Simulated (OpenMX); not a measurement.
# Pd (Fm-3m) in OpenMX: reference runs

Reference runs on Pd: the cell as given and a disturbed copy, then over a range of volumes.

Everything below comes from runs of OpenMX 3.8.5. Logs are shortened: lines on timing, memory, paths and dates and some standing lists are left out, and cuts for length are marked.

### Step 1. Starting point

The structure is cubic, space group Fm-3m (No. 225). Conventional cell: a = 3.893 Å, b = 3.893 Å, c = 3.893 Å, α = 90.00°, β = 90.00°, γ = 90.00°. Around Pd (site symmetry m-3m) lie 12 Pd at 2.75 Å.

### Step 2. Single point, PBE

Pd.dat reads:

```
System.CurrrentDirectory             ./
System.Name                          Pd
DATA.PATH                            ./DFT_DATA13
level.of.stdout                      1
level.of.fileout                     0
Species.Number                       1
<Definition.of.Atomic.Species
  Pd  Pd7.0-s3p2d2           Pd_PBE13
Definition.of.Atomic.Species>

Atoms.Number                         1
Atoms.SpeciesAndCoordinates.Unit     FRAC
<Atoms.SpeciesAndCoordinates
    1  Pd    0.0000000000    0.0000000000    0.0000000000   8.000  8.000
Atoms.SpeciesAndCoordinates>

Atoms.UnitVectors.Unit               Ang
<Atoms.UnitVectors
     0.0000000000    1.9465000000    1.9465000000
     1.9465000000    0.0000000000    1.9465000000
     1.9465000000    1.9465000000    0.0000000000
Atoms.UnitVectors>

scf.XcType                           GGA-PBE
scf.SpinPolarization                 off
scf.ElectronicTemperature            580.226
scf.energycutoff                     400.0
scf.maxIter                          100
scf.EigenvalueSolver                 band
scf.Kgrid                            13 13 13
scf.Mixing.Type                      rmm-diisk
scf.Init.Mixing.Weight               0.05
scf.Min.Mixing.Weight                0.001
scf.Max.Mixing.Weight                0.3
scf.Mixing.History                   25
scf.Mixing.StartPulay                8
scf.criterion                        1.0e-8
scf.stress.tensor                    on
MD.Type                              nomd
```

Potentials or basis: OpenMX 2013 PBE set, Pd7.0-s3p2d2, grid cutoff 400 Ry.

Started as:

```sh
$ openmx Pd.dat -nt 1 > Pd.std
```

Pd.out:

```text
Required cutoff energy (Ryd) for 3D-grids = 400.0000
      Used cutoff energy (Ryd) for 3D-grids = 398.8247, 398.8247, 398.8247
  Num. of grids of a-, b-, and c-axes = 27, 27, 27

  Num.Grid1.    27
  Num.Grid2.    27
  Num.Grid3.    27

  Cell_Volume =     99.538187219313 (Bohr^3)
  GridVol     =      0.005057063823 (Bohr^3)
  Cell vectors (bohr) of the grid cell (gtv)
    gtv_a =  0.000000000000,  0.136235245806,  0.136235245806
    gtv_b =  0.136235245806,  0.000000000000,  0.136235245806
    gtv_c =  0.136235245806,  0.136235245806,  0.000000000000
    |gtv_a| =  0.192665732292
    |gtv_b| =  0.192665732292
    |gtv_c| =  0.192665732292

***********************************************************

***********************************************************
                  SCF history at MD= 1
***********************************************************

   SCF=   1  NormRD=  1.000000000000  Uele= -14.798933498034
   SCF=   2  NormRD=  0.662617608010  Uele= -14.857611460930
   SCF=   3  NormRD=  0.530900012311  Uele= -14.944542710976
   SCF=   4  NormRD=  0.255387709138  Uele= -15.136296923060
   SCF=   5  NormRD=  0.135417340755  Uele= -15.229756931993
   SCF=   6  NormRD=  0.090512475490  Uele= -15.256839340048
   SCF=   7  NormRD=  0.062739020288  Uele= -15.265877537304
   SCF=   8  NormRD=  0.043557530356  Uele= -15.269636210727
   SCF=   9  NormRD=  0.002443417832  Uele= -15.273738363150
   SCF=  10  NormRD=  0.000370392852  Uele= -15.275487472271
   SCF=  11  NormRD=  0.000005833878  Uele= -15.275369170843
   SCF=  12  NormRD=  0.000001771618  Uele= -15.275373606038
   SCF=  13  NormRD=  0.000000585546  Uele= -15.275373192346
   SCF=  14  NormRD=  0.000000083016  Uele= -15.275372861458
   SCF=  15  NormRD=  0.000000007929  Uele= -15.275372811990
   SCF=  16  NormRD=  0.000000000987  Uele= -15.275372807427

***********************************************************
        Total energy (Hartree) at MD = 1
***********************************************************

  Uele.        -15.275372807427

  Ukin.         42.548779251051
  UH0.       -1762.609047591914
  UH1.           0.004336325259
  Una.         -34.591429023667
  Unl.          -8.021818984478
  Uxc0.         -7.570714524066
  Uxc1.         -7.570714524066
  Ucore.      1679.127361222869
  Uhub.          0.000000000000
  Ucs.           0.000000000000
  Uzs.           0.000000000000
  Uzo.           0.000000000000
  Uef.           0.000000000000
  UvdW           0.000000000000
  Utot.        -98.683247849013

  Note:
[... 19 lines left out ...]
  (see also PRB 72, 045121(2005) for the energy contributions)

  Chemical potential (Hartree)      -0.208569882410

***********************************************************
           Eigenvalues (Hartree) of SCF KS-eq.
***********************************************************

   Chemical Potential (Hatree) =  -0.20856988240961
   Number of States            =  16.00000000000001
   Eigenvalues
              Up-spin           Down-spin

   kloop=0
   k1=  -0.46154 k2=  -0.46154 k3=  -0.46154

    1   -2.04466742706457  -2.04466742706457
    2   -2.03237704948519  -2.03237704948519
    3   -2.03237703189494  -2.03237703189494
    4   -0.40504378052042  -0.40504378052042
    5   -0.31545505630887  -0.31545505630887
    6   -0.31545500490460  -0.31545500490460
    7   -0.21231429995473  -0.21231429995473
    8   -0.21231411845334  -0.21231411845334
    9   -0.18033480009787  -0.18033480009787
   10    0.07119942489999   0.07119942489999
   11    0.12387638771522   0.12387638771522
   12    0.74375565153919   0.74375565153919
   13    0.74375711171441   0.74375711171441
   14    1.16568833445780   1.16568833445780
   15    1.61101962855819   1.61101962855819
   [... 4 higher levels ...]

   kloop=1
   k1=  -0.46154 k2=  -0.46154 k3=  -0.38461

    1   -2.04427891816264  -2.04427891816264
    2   -2.03292066346542  -2.03292066346542
    3   -2.03274875315759  -2.03274875315759
    4   -0.39904640297178  -0.39904640297178
    5   -0.31888134118087  -0.31888134118087
    6   -0.30943997420076  -0.30943997420076
    7   -0.25083959752728  -0.25083959752728
    8   -0.21090149382779  -0.21090149382779
    9   -0.15805148929944  -0.15805148929944
   10    0.09348648957723   0.09348648957723
   11    0.15355244833393   0.15355244833393
   12    0.68339058071758   0.68339058071758
   13    0.70775307844449   0.70775307844449
   14    1.19746834728731   1.19746834728731
   15    1.28183099681895   1.28183099681895
   [... 4 higher levels ...]

   [... 1096 further k-points ...]

   kloop=1098
   k1=   0.00000 k2=  -0.00000 k3=   0.00000

    1   -2.03116440485508  -2.03116440485508
    2   -2.03106872081968  -2.03106872081968
    3   -2.03106870933929  -2.03106870933929
    4   -0.47142950444294  -0.47142950444294
    5   -0.31381489655440  -0.31381489655440
    6   -0.31323382654679  -0.31323382654679
    7   -0.31323375885092  -0.31323375885092
    8   -0.25408498563632  -0.25408498563632
    9   -0.25408492029916  -0.25408492029916
   10    0.45246053662120   0.45246053662120
   11    0.94813669419826   0.94813669419826
   12    0.94813671475716   0.94813671475716
   13    0.94843160353327   0.94843160353327
   14    1.49377241662116   1.49377241662116
   15    1.81689548837637   1.81689548837637
   [... 4 higher levels ...]

***********************************************************
                   Mulliken populations
***********************************************************

  Total spin moment (muB)   0.000000000

                    Up spin      Down spin     Sum           Diff
      1   Pd      8.000000000  8.000000000  16.000000000   0.000000000

 Sum of MulP: up   =     8.00000 down          =     8.00000
              total=    16.00000 ideal(neutral)=    16.00000

  Decomposed Mulliken populations

    1   Pd          Up spin      Down spin     Sum           Diff
            multiple
  s           0    0.287180639  0.287180639   0.574361279   0.000000000
   sum over m      0.287180639  0.287180639   0.574361279   0.000000000
  s           1   -0.016033017 -0.016033017  -0.032066034   0.000000000
   sum over m     -0.016033017 -0.016033017  -0.032066034   0.000000000
  s           2    0.001496986  0.001496986   0.002993971   0.000000000
   sum over m      0.001496986  0.001496986   0.002993971   0.000000000
   sum over m+mul  0.272644608  0.272644608   0.545289216   0.000000000
  px          0    0.996297530  0.996297530   1.992595059   0.000000000
  py          0    0.996297529  0.996297529   1.992595058   0.000000000
  pz          0    0.996297528  0.996297528   1.992595056   0.000000000
   sum over m      2.988892586  2.988892586   5.977785173   0.000000000
  px          1    0.091750629  0.091750629   0.183501258   0.000000000
  py          1    0.091750374  0.091750374   0.183500747   0.000000000
  pz          1    0.091750409  0.091750409   0.183500817   0.000000000
   sum over m      0.275251411  0.275251411   0.550502822   0.000000000
   sum over m+mul  3.264143997  3.264143997   6.528287995   0.000000000
  d3z^2-r^2   0    0.934915261  0.934915261   1.869830522   0.000000000
  dx^2-y^2    0    0.934915641  0.934915641   1.869831283   0.000000000
  dxy         0    0.882367456  0.882367456   1.764734911   0.000000000
  dxz         0    0.882367756  0.882367756   1.764735513   0.000000000
  dyz         0    0.882368099  0.882368099   1.764736198   0.000000000
   sum over m      4.516934214  4.516934214   9.033868427   0.000000000
  d3z^2-r^2   1   -0.005666763 -0.005666763  -0.011333527   0.000000000
  dx^2-y^2    1   -0.005666819 -0.005666819  -0.011333637   0.000000000
  dxy         1   -0.014129740 -0.014129740  -0.028259479   0.000000000
  dxz         1   -0.014129740 -0.014129740  -0.028259479   0.000000000
  dyz         1   -0.014129758 -0.014129758  -0.028259517   0.000000000
   sum over m     -0.053722819 -0.053722819  -0.107445639   0.000000000
   sum over m+mul  4.463211394  4.463211394   8.926422789   0.000000000

***********************************************************
       xyz-coordinates (Ang) and forces (Hartree/Bohr)
***********************************************************

<coordinates.forces
  1
    1    Pd     0.00000   0.00000   0.00000  -0.000000000000 -0.000000000000  0.000000000000
coordinates.forces>

***********************************************************
       Fractional coordinates of the final structure
***********************************************************

     1     Pd     0.00000000000000   0.00000000000000   0.00000000000000
```

Pd.std:

```text
*******************************************************
 Welcome to OpenMX   Ver. 3.8.5
 Copyright (C), 2002-2014, T. Ozaki
 OpenMX comes with ABSOLUTELY NO WARRANTY.
 This is free software, and you are welcome to
 redistribute it under the constitution of the GNU-GPL.
*******************************************************
[... 203 lines left out ...]
  Uzs   =       0.000000000000
  Uzo   =       0.000000000000
  Uef   =       0.000000000000
  UvdW  =       0.000000000000
  Utot  =     -98.683247849013

*******************************************************
             MD or geometry opt. at MD = 1
*******************************************************

outputting data on grids to files...

The calculation was normally finished.
```

It took 73 s on 1 thread of Arm Neoverse V1, shared host; peak memory 0.46 GiB.

What came out:

* Free energy: -2685.3254 eV
* Pressure: 12.3 GPa
* Band gap on the k mesh: none (metal or under the smearing width)

Caveat: the basis of atomic orbitals isn't converged, which shifts pressures, moduli and gaps.

### Step 3. Single point, PBE (cell strained at random at fixed volume)

Pd.dat, as its differences from that of step 2:

```diff
@@ -13,3 +13,3 @@
 <Atoms.SpeciesAndCoordinates
-    1  Pd    0.0000000000    0.0000000000    0.0000000000   8.000  8.000
+    1  Pd    0.0238370000   -0.0169870000   -0.0029670000   8.000  8.000
 Atoms.SpeciesAndCoordinates>
@@ -18,5 +18,5 @@
 <Atoms.UnitVectors
-     0.0000000000    1.9465000000    1.9465000000
-     1.9465000000    0.0000000000    1.9465000000
-     1.9465000000    1.9465000000    0.0000000000
+    -0.0111260000    1.9552170000    1.9418620000
+     1.9710740000    0.0063410000    1.9243950000
+     1.9644410000    1.9311180000    0.0129730000
 Atoms.UnitVectors>
```

Potentials or basis: OpenMX 2013 PBE set, Pd7.0-s3p2d2, grid cutoff 400 Ry.

Started as:

```sh
$ openmx Pd.dat -nt 1 > Pd.std
```

Pd.out:

```text
Required cutoff energy (Ryd) for 3D-grids = 400.0000
      Used cutoff energy (Ryd) for 3D-grids = 391.7459, 401.3910, 404.9897
  Num. of grids of a-, b-, and c-axes = 27, 27, 27

  Num.Grid1.    27
  Num.Grid2.    27
  Num.Grid3.    27

  Cell_Volume =     99.538206172277 (Bohr^3)
  GridVol     =      0.005057064785 (Bohr^3)
  Cell vectors (bohr) of the grid cell (gtv)
    gtv_a = -0.000778707087,  0.136845347341,  0.135910632875
    gtv_b =  0.137955176415,  0.000443805648,  0.134688120140
    gtv_c =  0.137490933731,  0.135158661912,  0.000907978343
    |gtv_a| =  0.192870307726
    |gtv_b| =  0.192802275324
    |gtv_c| =  0.192801569424

***********************************************************

***********************************************************
                  SCF history at MD= 1
***********************************************************

   SCF=   1  NormRD=  1.000000000000  Uele= -14.799333128839
   SCF=   2  NormRD=  0.665785991119  Uele= -14.857981868491
   SCF=   3  NormRD=  0.532177041806  Uele= -14.945444784548
   SCF=   4  NormRD=  0.257471749871  Uele= -15.136149399377
   SCF=   5  NormRD=  0.136952953991  Uele= -15.229515813148
[... 141 lines left out ...]
              total=    16.00000 ideal(neutral)=    16.00000

  Decomposed Mulliken populations

    1   Pd          Up spin      Down spin     Sum           Diff
            multiple
  s           0    0.287038417  0.287038417   0.574076834   0.000000000
   sum over m      0.287038417  0.287038417   0.574076834   0.000000000
  s           1   -0.015988992 -0.015988992  -0.031977985   0.000000000
   sum over m     -0.015988992 -0.015988992  -0.031977985   0.000000000
  s           2    0.001490066  0.001490066   0.002980133   0.000000000
   sum over m      0.001490066  0.001490066   0.002980133   0.000000000
   sum over m+mul  0.272539491  0.272539491   0.545078982   0.000000000
  px          0    0.996326226  0.996326226   1.992652451   0.000000000
  py          0    0.996290845  0.996290845   1.992581690   0.000000000
  pz          0    0.996281639  0.996281639   1.992563278   0.000000000
   sum over m      2.988898710  2.988898710   5.977797419   0.000000000
  px          1    0.091967768  0.091967768   0.183935537   0.000000000
  py          1    0.091634233  0.091634233   0.183268467   0.000000000
  pz          1    0.091570981  0.091570981   0.183141961   0.000000000
   sum over m      0.275172982  0.275172982   0.550345965   0.000000000
   sum over m+mul  3.264071692  3.264071692   6.528143384   0.000000000
  d3z^2-r^2   0    0.936920399  0.936920399   1.873840799   0.000000000
  dx^2-y^2    0    0.932555653  0.932555653   1.865111306   0.000000000
  dxy         0    0.888201992  0.888201992   1.776403984   0.000000000
  dxz         0    0.884458914  0.884458914   1.768917828   0.000000000
  dyz         0    0.874910344  0.874910344   1.749820687   0.000000000
   sum over m      4.517047302  4.517047302   9.034094605   0.000000000
  d3z^2-r^2   1   -0.005296668 -0.005296668  -0.010593336   0.000000000
  dx^2-y^2    1   -0.006046956 -0.006046956  -0.012093913   0.000000000
  dxy         1   -0.014033945 -0.014033945  -0.028067890   0.000000000
  dxz         1   -0.014094586 -0.014094586  -0.028189171   0.000000000
  dyz         1   -0.014186330 -0.014186330  -0.028372661   0.000000000
   sum over m     -0.053658486 -0.053658486  -0.107316971   0.000000000
   sum over m+mul  4.463388817  4.463388817   8.926777634   0.000000000

***********************************************************
       xyz-coordinates (Ang) and forces (Hartree/Bohr)
***********************************************************

<coordinates.forces
  1
    1    Pd     3.89594   1.97823   1.95093  -0.000139876475 -0.000058992535 -0.000092530729
coordinates.forces>

***********************************************************
       Fractional coordinates of the final structure
***********************************************************

     1     Pd     0.02383700000000   0.98301300000000   0.99703300000000
```

Run time: 71 s. Hardware: 1 thread of Arm Neoverse V1, shared host; peak memory 0.46 GiB.

What came out:

* Free energy: -2685.3232 eV
* Pressure: 12.4 GPa
* Band gap on the k mesh: none (metal or under the smearing width)

Caveat: the basis of atomic orbitals isn't converged, which shifts pressures, moduli and gaps.

[end of part 1 of 2]
